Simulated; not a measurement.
Cr: pressure against volume

Cr, Im-3m, a = 2.866 Å. The program: PBE, PAW, 420 eV, Γ-centred 14×14×14 mesh on 2 atoms, Gaussian smearing 0.10 eV; collinear spin, largest moment 1.0 μB, opposite moments cancel in the cell. Symmetry fixes shape and atoms, so the cell is only scaled; pressure is positive in compression.

```
V (Å³/atom) P (GPa)
     10.356        ?
     10.709    23.02
     11.062    13.87
     11.415     6.31
     11.768     0.01
     12.121    -4.98
     12.474    -8.80
     12.945   -12.50
```

Take V0 = 11.768 Å³/atom, count pressures from its P0 = 0.01 GPa, fit the third-order Birch–Murnaghan form to the other rows, and predict the missing pressure.

With the Eulerian strain f = ½[(V0/V)^(2/3) − 1] and y = (P − P0)/[3f(1 + 2f)^(5/2)], the form is the line y = B0 + 1.5 B0 (B0′ − 4) f. Rows (f, y): 0.03244, 202.1; 0.02105, 198.0; 0.01026, 194.5; -0.00976, 179.0; -0.01905, 169.9; -0.03079, 158.8. Means f = 0.0006917, y = 183.72; Σ(Δf)² = 0.003004, ΣΔfΔy = 2.084; the slope is their ratio. y = 183.2 + 693.8 f GPa, so B0 = 183.2 GPa and B0′ = 4 + 2 × (693.8)/(3 × 183.2) = 6.52. At V = 10.356, f = 0.04447, y = 214.05 and P = 35.35 GPa. The run gave 35.68 GPa, so the fit is 0.33 GPa too low, within twice the rms miss on the fitted rows (0.21 GPa). Note that the largest moment runs from 0.00 to 1.64 μB along the series.

The largest moment runs from 0.00 to 1.64 μB along the series, so B0 and B0′ hold the change of the moment too.

Wall time of the runs with 2 atoms in the input, where recorded: PBE single point (7 runs), 3.9 to 17 s each; PBE cell relaxation, 10 s. They ran on one thread of Intel Xeon 6975P-C (Granite Rapids). Launch command: `dft run input.yaml --threads 1 --pin off --max-ram 2560MiB --backend cpu --events-out ev --progress --plain --runs-dir out`. Each time covers all that its run computed. The hosts were shared, so the times are rough. The program was a development build.
